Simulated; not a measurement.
Cu3Sn (Fm-3m), a vibration from a frozen displacement

All numbers below come from DFT PBEsol, scalar-relativistic, plane waves, PAW. Settings: plane waves to 420 eV, k-mesh 14×14×14 (Γ-centred), Gaussian smearing 0.15 eV. No spin polarisation. Energies are free energies at this smearing, counted from the undisturbed cell; pressure is positive in compression.

Reference structure (relaxed at this level; with this scan's settings it stands at 0.1 GPa; it needn't be the usual structure):

```xyz
4
Lattice="0.0000 3.0260 3.0260 3.0260 0.0000 3.0260 3.0260 3.0260 0.0000" Properties=species:S:1:pos:R:3 pbc="T T T"
Cu    3.0260    3.0260    3.0260
Cu    4.5391    4.5391    4.5391
Cu    1.5130    1.5130    1.5130
Sn    0.0000    0.0000    0.0000
```

Every Cu atom is moved by x along the Cartesian unit vector (1.000, 0.000, 0.000); the cell and all other atoms stay fixed. The cell's volume is 55.42 Å³; the moved atoms weigh 190.638 u together and the others 118.710 u.

| x (Å) | ΔE (meV/cell) | total force on the moved atoms along the move (eV/Å) | pressure (GPa) |
| --- | --- | --- | --- |
| -0.2000 | 158.77 | 1.5961 | 1.7563 |
| -0.1000 | 39.53 | 0.7918 | 0.5452 |
| 0.0000 | 0.00 | 0.0000 | 0.1422 |
| 0.0500 | 9.87 | -0.3950 | 0.2429 |
| 0.1500 | 89.10 | -1.1916 | 1.0495 |

What frequency belongs to this motion?

The force constant is k = −dF/dx = 7.906 eV/Å², from the parabola through x = -0.1000, 0 and 0.0500. In every cell the moved atoms swing against the rest, so the mass is μ = m₁m₂/(m₁ + m₂) = 73.156 u, and ν̃ = 521.5 cm⁻¹ × √(|k|/μ) = 171 cm⁻¹. The pattern needn't be a normal mode: ν̃² is then a weighted mean of the squared nonzero frequencies at the zone centre of this cell, so it lies between the lowest and the highest of them.

How far does the harmonic law reach?

At x = -0.200 Å, kx²/2 = 158.12 meV against the computed 158.77 meV (+0.4 %): the well is still close to harmonic there.

In a metal these slopes depend on the k mesh and the smearing.

Time and hardware: 5 of the runs behind this (PBEsol single point; inputs of 4 atoms) took 5.8 to 23 s of wall time each (median 23 s), on one thread of Intel Xeon 6975P-C (Granite Rapids). Launch command: `dft run input.yaml --threads 1 --pin off --max-ram 2560MiB --backend cpu --events-out ev --progress --plain --runs-dir out`. The hosts were shared with other jobs. The program was a development build.
